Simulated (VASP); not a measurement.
**In3As3CO: single point with PBEsol**

The system is In3As3CO, a slab with vacuum.

```xyz
8
Lattice="4.3045 0.0000 0.0000 -2.1522 3.7278 0.0000 0.0000 0.0000 28.0579" Properties=species:S:1:pos:R:3 pbc="T T T"
As    0.0000    0.0000    8.5000
As    0.0000    2.4852   12.0146
As    2.1522    1.2426   15.5596
In    0.0000    2.4852    9.3787
In    2.1522    1.2426   12.8542
In    0.0000    0.0000   16.3776
C     0.0000    2.4852   18.3214
O     0.0000    2.4852   19.4650
```

```json
{
  "Program": "VASP 6.6.1",
  "Task": "single point",
  "Functional": "PBEsol",
  "Potentials or basis": "VASP PAW PBE potentials, release 64 (As, In_d, C, O)",
  "Cutoff": "520 eV",
  "k mesh": "9 × 9 × 1",
  "Occupations": "gaussian, width 0.1 eV",
  "Spin": "no spin polarisation"
}
```

| Quantity | Value |
| --- | --- |
| Largest force | 0.968 eV/Å |
| Band gap on the k mesh | none (metal or under the smearing width) |

Forces on the atoms (eV/Å):
```
As   0.000  0.000 -0.057
As   0.000  0.000  0.416
As   0.000  0.000 -0.007
In   0.000  0.000 -0.364
In   0.000  0.000  0.005
In   0.000  0.000  0.003
C    0.000  0.000 -0.963
O    0.000  0.000  0.968
```

Levels at points of the mesh, in eV from the Fermi level:
```csv
k point,band 30,band 31,band 32,band 33,band 34,band 35
"(0.00, 0.00, 0.00)",-0.56,0.27,0.27,0.44,0.88,1.42
```

Run time: 17 min on 1 thread of Intel(R) Xeon(R) Platinum 8259CL CPU @ 2.50GHz (Skylake/Cascade Lake), on a shared host, peak memory 0.62 GiB.

Caveat: the standard files for N, O and F lose accuracy on very short bonds; the PAW data sets were made with another functional, which shifts forces and pressure a little.
